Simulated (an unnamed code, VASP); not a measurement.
## Two plane-wave programs on Fe2Ge

```
Ge Fe
1.0
     4.16363    0.00000    0.00000
    -2.08182    3.60581    0.00000
     0.00000    0.00000    2.62647
Ge Fe
1 2
Direct
  0.00423 0.99775 0.99295
  0.34121 0.66797 0.49100
  0.67388 0.34645 0.50767
```

Change from the starting cell: atoms moved at random, drawn with an rms of 0.05 Å.

Alike in both runs: task single point; functional PBE; k mesh 7 × 7 × 10; occupations fermi-dirac, width 0.05 eV; collinear spin, ferromagnetic start.

|  | VASP | unnamed code |
| --- | --- | --- |
| version | VASP 6.6.1 | unnamed code |
| potentials or method | VASP PAW PBE potentials, release 64 (Ge_d, Fe) | unnamed-code PAW |
| plane-wave cutoff (eV) | 520 | 420 |
| valence electrons in the cell | 30 | 46 |

VASP gave:

```
gap on the k mesh at the Fermi level (eV)                     : none
pressure (GPa)                                                : 0.2
largest component of the traceless stress (GPa)               : 0.87
rms of the force components (eV/Å)                            : 0.229
net moment per atom (μB)                                      : 1.69
size of the moment on the site where the two differ most (μB) : 2.49
```

Q: Estimate the unnamed code's values.

A: gap on the k mesh at the Fermi level (eV): none; pressure (GPa): 0.3; largest component of the traceless stress (GPa): 0.96; rms of the force components (eV/Å): 0.233; net moment per atom (μB): 1.69; size of the moment on the site where the two differ most (μB): 2.46.

Site moments also hang on the region over which each program counts them. Atom by atom the forces differ by 0.004 eV/Å (rms over components). A gap of «none» marks a metal or a gap that the smearing closes. The functional is the same, so the differences come from potentials, cutoffs and numerics. The two sets of potentials don't hold the same shells in valence.

How long it took:

|  | VASP | unnamed code |
| --- | --- | --- |
| wall time | not given | 111 s |
| run on | 1 core | 2 threads |
| processor | Intel Xeon 6975P-C (Granite Rapids) | Intel Xeon at 2.5 GHz (Skylake/Cascade Lake) |
| launch command | `mpirun -np 1 vasp_std > vasp.out` | `dft run input.yaml --threads 2 --pin off --max-ram 5120MiB --backend cpu --events-out ev --progress --plain --runs-dir out` |

Each run was timed once on a host shared with other jobs, which can slow it. A time includes anything else that the run computed. The unnamed code was a development build.
